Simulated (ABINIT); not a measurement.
# HfS2 (P-3m1) in ABINIT: settings compared, part 2 of 2

ABINIT 10.8.3 (patched build). The steps go on from the part before.

**3. Band structure, RPBE**

The input, run.abi:

```
# Datasets: ground state, then fixed potential
ndtset 2

# Pseudopotentials
pp_dirpath "./"
pseudos "Hf.GGA_PBE-JTH.xml, S.GGA_PBE-JTH.xml"

# Structure
acell 3*1.0
rprim
     6.8779684858     0.0000000000     0.0000000000
    -3.4389842429     5.9564954351     0.0000000000
     0.0000000000     0.0000000000    11.4433545989
ntypat 2
znucl 72 16
natom 3
typat 1 2 2
xred
     0.0000000000     0.0000000000     0.0000000000
     0.3333333333     0.6666666667     0.2360479500
     0.6666666667     0.3333333333     0.7639520500

# Plane-wave basis
ecut 544.227725 eV
pawecutdg 40.0

# Exchange and correlation
ixc 15

# Bands and occupations
occopt 3
tsmear 0.05 eV

# SCF cycle
nstep 100

# Output
iomode 3
prtwf 0
prteig 0
prtebands 0
enunit 2
prtden1 1

# Dataset 1
kptopt1 1
ngkpt1 8 8 5
nshiftk1 1
shiftk1 0.0 0.0 0.0
nband1 16
tolvrs1 1.0e-9

# Dataset 2: bands along G-M-K-G-A-L-H-A
iscf2 -2
getden2 1
nband2 20
nbdbuf2 2
tolwfr2 1.0e-12
kptopt2 -7
ndivsm2 6
prteig2 1
kptbounds2
     0.0000000000     0.0000000000     0.0000000000
     0.5000000000     0.0000000000     0.0000000000
     0.3333333333     0.3333333333     0.0000000000
     0.0000000000     0.0000000000     0.0000000000
     0.0000000000     0.0000000000     0.5000000000
     0.5000000000     0.0000000000     0.5000000000
     0.3333333333     0.3333333333     0.5000000000
     0.0000000000     0.0000000000     0.5000000000
```

Potentials or basis: JTH PAW PBE v2.0.

Run with:

```console
$ abinit run.abi > log 2>&1
```

Hardware: 1 thread of Arm Neoverse V2, shared host.

It converged, with:

```
Free energy                                           : -1924.8833 eV
Pressure                                              : 3.8 GPa
Largest force                                         : 0.265 eV/Å
Band gap on the k mesh                                : 1.29 eV, indirect (least direct gap 2.00 eV)
Band gap along the path                               : 1.27 eV, indirect (least direct gap 2.07 eV)
Valence electrons inside the program's atomic spheres : Hf 9.39; S 3.62
```

Forces on the atoms (eV/Å):
```
Hf   0.000  0.000  0.000
S    0.000  0.000  0.265
S    0.000  0.000 -0.265
```

Stress tensor (GPa, compression positive):
```
3.54 0.00 0.00
0.00 3.54 0.00
0.00 0.00 4.31
```

Levels at the corners of the path, in eV from the valence-band top:
| point | band 9 | band 10 | band 11 | band 12 | band 13 | band 14 | band 15 | band 16 |
| --- | --- | --- | --- | --- | --- | --- | --- | --- |
| Γ | -2.72 | -0.06 | -0.04 | -0.04 | 2.11 | 2.11 | 2.80 | 5.62 |
| M | -2.41 | -2.34 | -1.71 | -1.22 | 1.41 | 4.17 | 4.18 | 6.50 |
| K | -3.40 | -2.00 | -2.00 | -1.60 | 2.73 | 3.82 | 3.82 | 5.83 |
| Γ | -2.72 | -0.06 | -0.04 | -0.04 | 2.11 | 2.11 | 2.80 | 5.62 |
| A | -2.69 | -1.53 | -0.13 | -0.13 | 2.08 | 2.08 | 3.05 | 5.93 |
| L | -2.51 | -2.23 | -1.05 | -0.90 | 1.27 | 4.15 | 4.21 | 6.01 |
| H | -3.54 | -1.98 | -1.74 | -1.74 | 2.88 | 3.55 | 3.55 | 6.30 |
| A | -2.69 | -1.53 | -0.13 | -0.13 | 2.08 | 2.08 | 3.05 | 5.93 |

Caveat: the PAW data sets were made with another functional, which shifts forces and pressure a little; spin-orbit coupling is left out, which moves the levels of the heavy elements; this functional lacks dispersion, which binds the layers, so the pressure and a relaxed spacing across them are unreliable.

**4. Band structure, rPW86PBE**

run.abi: that of step 3 with these lines changed.

```diff
@@ -1,5 +1,3 @@
-# Datasets: ground state, then fixed potential
 ndtset 2
 
-# Pseudopotentials
 pp_dirpath "./"
@@ -7,3 +5,2 @@
 
-# Structure
 acell 3*1.0
@@ -17,8 +14,7 @@
 typat 1 2 2
-xred
+xcart
      0.0000000000     0.0000000000     0.0000000000
-     0.3333333333     0.6666666667     0.2360479500
-     0.6666666667     0.3333333333     0.7639520500
+    -0.0000000002     2.1013610942     1.4294031071
+     1.8198320902     1.0506805469     4.6261593629 Angstrom
 
-# Plane-wave basis
 ecut 544.227725 eV
@@ -26,13 +22,9 @@
 
-# Exchange and correlation
-ixc 15
+ixc -144130
 
-# Bands and occupations
 occopt 3
-tsmear 0.05 eV
+tsmear 0.00183747
 
-# SCF cycle
 nstep 100
 
-# Output
 iomode 3
@@ -41,6 +33,4 @@
 prtebands 0
-enunit 2
 prtden1 1
 
-# Dataset 1
 kptopt1 1
@@ -52,3 +42,2 @@
 
-# Dataset 2: bands along G-M-K-G-A-L-H-A
 iscf2 -2
@@ -59,4 +48,5 @@
 kptopt2 -7
-ndivsm2 6
+ndivsm2 5
 prteig2 1
+prtvol2 -3
 kptbounds2
```

Run with:

```console
$ abinit run.abi > log 2>&1
```

Hardware: 1 thread of Arm Neoverse V2, shared host.

It converged, with:

| Quantity | Value |
| --- | --- |
| Free energy | -1929.5679 eV |
| Pressure | 4.5 GPa |
| Largest force | 0.430 eV/Å |
| Band gap on the k mesh | 1.26 eV, indirect (least direct gap 1.96 eV) |
| Band gap along the path | 1.24 eV, indirect (least direct gap 2.03 eV) |
| Valence electrons inside the program's atomic spheres | Hf 9.40; S 3.64 |

Forces on the atoms (eV/Å):
```
Hf   0.000  0.000  0.000
S    0.000  0.000  0.430
S    0.000  0.000 -0.430
```

Stress tensor (GPa, compression positive):
```
4.85 0.00 0.00
0.00 4.85 0.00
0.00 0.00 3.83
```

Levels at the corners of the path, in eV from the valence-band top:
```tsv
point	band 10	band 11	band 12	band 13	band 14	band 15
Γ	-0.06	-0.04	-0.04	2.06	2.06	2.73
M	-2.34	-1.72	-1.21	1.39	4.06	4.08
K	-1.99	-1.99	-1.58	2.66	3.76	3.76
Γ	-0.06	-0.04	-0.04	2.06	2.06	2.73
A	-1.63	-0.13	-0.13	2.03	2.03	2.99
L	-2.24	-1.03	-0.87	1.24	4.05	4.12
H	-1.99	-1.73	-1.73	2.82	3.48	3.48
A	-1.63	-0.13	-0.13	2.03	2.03	2.99
```

Caveat: the PAW data sets were made with another functional, which shifts forces and pressure a little; spin-orbit coupling is left out, which moves the levels of the heavy elements.

**5. Band structure, LDA-PZ**

The input, run.abi:

```
# Datasets: ground state, then fixed potential
ndtset 2

# Pseudopotentials
pp_dirpath "./"
pseudos "Hf.LDA_PW-JTH.xml, S.LDA_PW-JTH.xml"

# Structure
acell 6.8779684858 6.8779684858 11.4433545989
rprim
     1.0000000000     0.0000000000     0.0000000000
    -0.5000000000     0.8660254038     0.0000000000
     0.0000000000     0.0000000000     1.0000000000
ntypat 2
znucl 72 16
natom 3
typat 1 2 2
xred
     0.0000000000     0.0000000000     0.0000000000
     0.3333333333     0.6666666667     0.2360479500
     0.6666666667     0.3333333333     0.7639520500

# Plane-wave basis
ecut 20.0
pawecutdg 40.0

# Exchange and correlation
ixc 2

# Bands and occupations
occopt 3
tsmear 0.05 eV

# SCF cycle
nstep 100

# Output
iomode 3
prtwf 0
prteig 0
prtebands 0
enunit 1
prtden1 1

# Dataset 1
kptopt1 1
ngkpt1 8 8 5
nshiftk1 1
shiftk1 0.0 0.0 0.0
nband1 16
tolvrs1 1.0e-9

# Dataset 2: bands along G-M-K-G-A-L-H-A
iscf2 -2
getden2 1
nband2 20
nbdbuf2 2
tolwfr2 1.0e-12
kptopt2 -7
ndivsm2 8
prteig2 1
prtvol2 -3
kptbounds2
     0.0000000000     0.0000000000     0.0000000000
     0.5000000000     0.0000000000     0.0000000000
     0.3333333333     0.3333333333     0.0000000000
     0.0000000000     0.0000000000     0.0000000000
     0.0000000000     0.0000000000     0.5000000000
     0.5000000000     0.0000000000     0.5000000000
     0.3333333333     0.3333333333     0.5000000000
     0.0000000000     0.0000000000     0.5000000000
```

Potentials or basis: JTH PAW LDA v2.0.

Run with:

```console
$ abinit run.abi > log 2>&1
```

Hardware: 1 thread of Arm Neoverse V2, shared host.

Results (log left out):

```
Free energy                                           : -1937.1400 eV
Pressure                                              : -4.2 GPa
Largest force                                         : 0.251 eV/Å
Band gap on the k mesh                                : 1.06 eV, indirect (least direct gap 1.77 eV)
Band gap along the path                               : 1.04 eV, indirect (least direct gap 1.84 eV)
Valence electrons inside the program's atomic spheres : Hf 9.44; S 3.59
```

Forces on the atoms (eV/Å):
```
Hf   0.000  0.000  0.000
S    0.000  0.000 -0.251
S    0.000  0.000  0.251
```

Stress tensor (GPa, compression positive):
```
-4.81  0.00  0.00
 0.00 -4.81  0.00
 0.00  0.00 -3.12
```

Levels at the corners of the path, in eV from the valence-band top:
```tsv
point	band 8	band 9	band 10	band 11	band 12	band 13	band 14	band 15	band 16	band 17
Γ	-2.77	-2.77	-0.07	-0.03	-0.03	1.88	1.88	2.53	5.19	5.50
M	-2.86	-2.46	-2.43	-1.78	-1.24	1.19	3.90	3.90	6.16	6.40
K	-3.49	-3.49	-2.05	-2.05	-1.63	2.45	3.61	3.61	5.59	5.59
Γ	-2.77	-2.77	-0.07	-0.03	-0.03	1.88	1.88	2.53	5.19	5.50
A	-2.74	-2.74	-1.69	-0.12	-0.12	1.85	1.85	2.79	5.83	5.83
L	-3.35	-2.57	-2.31	-1.06	-0.90	1.04	3.89	3.94	5.64	5.94
H	-3.64	-3.64	-2.06	-1.77	-1.77	2.62	3.30	3.30	6.13	6.13
A	-2.74	-2.74	-1.69	-0.12	-0.12	1.85	1.85	2.79	5.83	5.83
```

Caveat: spin-orbit coupling is left out, which moves the levels of the heavy elements.

**6. Summary**

```csv
level,potentials or basis,gap on the mesh (eV),pressure (GPa),largest force (eV/Å)
WC,JTH PAW PBE v2.0,1.14,-1.5,0.03
RPBE,JTH PAW PBE v2.0,1.29,3.8,0.27
rPW86PBE,JTH PAW PBE v2.0,1.26,4.5,0.43
LDA-PZ,JTH PAW LDA v2.0,1.06,-4.2,0.25
```

Alike in all rows: task band structure; no spin polarisation; cell as given; k mesh 8 × 8 × 5; cutoff (eV) 544; smearing fermi-dirac 0.05 eV.

Caveats: spin-orbit coupling is left out, which moves the levels of the heavy elements; the PAW data sets were made with another functional, which shifts forces and pressure a little (some runs); this functional lacks dispersion, which binds the layers, so the pressure and a relaxed spacing across them are unreliable (some runs).

Absolute energies hang on the potentials; compare differences alone.

**7. How close it comes**

Step 2. A measured gap of HfS2 is 1.96 eV (indirect; quoted in “Stress-Tuned Optical Transitions in Layered 1T-MX2 (M= Hf, Zr, Sn; X= S, Se) Crystals”, 2022, arxiv:2210.12074); the calculated 1.12 eV misses it by -0.84 eV. Spin-orbit coupling on Hf is left out. The value is that of WC, without temperature or zero-point motion. Semilocal functionals fall short of measured gaps as a rule. The cell is a database's relaxed one, not the measured one, which moves gaps too.

Step 3. A measured gap of HfS2 is 1.96 eV (indirect; quoted in “Stress-Tuned Optical Transitions in Layered 1T-MX2 (M=Hf, Zr, Sn; X=S, Se) Crystals”, 2022, pmc:9565717); the calculated 1.27 eV misses it by -0.69 eV. Spin-orbit coupling on Hf is left out. The value is that of RPBE, without temperature or zero-point motion. Semilocal functionals fall short of measured gaps as a rule. The cell is a database's relaxed one, not the measured one, which moves gaps too.

Step 4. Measured gap of HfS2: 1.96 eV (indirect; quoted in “Stress-Tuned Optical Transitions in Layered 1T-MX2 (M= Hf, Zr, Sn; X= S, Se) Crystals”, 2022, arxiv:2210.12074). This calculation gives 1.24 eV (-0.72 eV). Spin-orbit coupling on Hf is left out. The value is that of rPW86PBE, without temperature or zero-point motion. The cell is a database's relaxed one, not the measured one, which moves gaps too.

Step 5. Against the measured gap of HfS2, 1.96 eV (indirect; quoted in “Stress-Tuned Optical Transitions in Layered 1T-MX2 (M=Hf, Zr, Sn; X=S, Se) Crystals”, 2022, pmc:9565717), the calculated 1.04 eV is off by -0.92 eV. Spin-orbit coupling on Hf is left out. The value is that of LDA-PZ, without temperature or zero-point motion. Semilocal functionals fall short of measured gaps as a rule. The cell is a database's relaxed one, not the measured one, which moves gaps too.
